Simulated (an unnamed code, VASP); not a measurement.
**Two plane-wave programs on SiO2**

```xyz
9
Lattice="4.9153 0.0000 0.0000 -2.4576 4.2568 0.0000 0.0000 0.0000 5.4221" Properties=species:S:1:pos:R:3 pbc="T T T"
Si    2.2911    0.0000    3.6147
Si   -1.1456    1.9842    1.8074
Si    1.3121    2.2726    0.0000
O     0.3387    1.7459    1.1941
O     3.2339   -0.5796    4.8088
O     3.8003    3.0905    3.0015
O     1.3426    1.1663    4.2280
O    -2.1189    2.5109    0.6133
O     0.7763    4.8364    2.4206
```

Alike in both runs: functional PBE; dispersion D3(BJ); k mesh 6 × 6 × 4; occupations gaussian, width 0.02 eV; no spin polarisation.

The unnamed code relaxed the structure, and its values are those at the end. VASP's run is a single point on that final structure, the one shown.

|  | VASP | unnamed code |
| --- | --- | --- |
| version | VASP 6.6.1 | unnamed code |
| potentials or method | VASP PAW PBE potentials, release 64 (Si, O) | scalar-relativistic, plane waves, PAW |
| plane-wave cutoff (eV) | 520 | 420 |
| valence electrons in the cell | 48 | 48 |

|  | VASP | unnamed code | unnamed code less VASP |
| --- | --- | --- | --- |
| gap on the k mesh at the Fermi level (eV) | 5.83 | 5.83 | 0.000 |
| least direct gap on the mesh (eV) | 6.11 | 6.11 | -0.003 |
| pressure (GPa) | 0.1 | 0.0 | -0.16 |
| rms of the force components (eV/Å) | 0.007 | 0.002 | -0.0047 |

A k mesh can miss the band edges. PBE gaps usually lie below the measured ones, often by a third to a half.

Cost of the runs:

- unnamed code: 21 s of wall time on 2 threads of an Arm Neoverse V1, started by `dft run input.yaml --threads 2 --pin off --max-ram 5120MiB --backend cpu --events-out ev --progress --plain --runs-dir out`.

Each time is that of a single run on a host shared with other jobs, which can slow it. The unnamed code's time covers its whole relaxation, of 4 steps. The unnamed code was a development build. These times show the scale of the cost.
